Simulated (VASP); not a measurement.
AgPt: single point with LDA

The system is AgPt.

```
CELL_PARAMETERS angstrom
2.86148 0.00000 0.00000
-1.43074 2.47812 0.00000
0.00000 0.00000 4.53583
ATOMIC_POSITIONS crystal
Ag 0.00000 0.00000 0.50000
Pt 0.66667 0.33333 0.00000
```

The cell comes from a database or a generator and needn't be the stable form of this composition.

* Program: VASP 6.6.1
* Task: single point
* Functional: LDA
* Potentials or basis: VASP PAW LDA potentials, release 64 (Ag, Pt)
* Cutoff: 520 eV
* k mesh: 21 × 21 × 12
* Occupations: gaussian, width 0.15 eV
* Spin: no spin polarisation
* Dipole correction: no
* Further INCAR settings: ALGO = Fast; EDIFF = 1e-07; NBANDS = 18

```
Pressure               : -9.3 GPa
Band gap on the k mesh : none (metal or under the smearing width)
```

Stress tensor (GPa, compression positive):
```
-13.57   0.00   0.00
  0.00 -13.57   0.00
  0.00   0.00  -0.72
```

Levels at points of the mesh, in eV from the Fermi level:
```
           k point  band 8  band 9  band 10  band 11  band 12  band 13
(0.00, 0.00, 0.00)   -2.73   -2.73    -0.60    -0.60     0.25     5.54
(0.00, 0.00, 0.50)   -3.15   -2.14    -2.14    -0.69    -0.69    12.70
```

Run time: 110 s on 1 thread of Intel(R) Xeon(R) Platinum 8488C (Sapphire Rapids) (shared host), peak memory 0.3 GiB.

The run has no spin-orbit coupling, so splittings on Pt are missing.
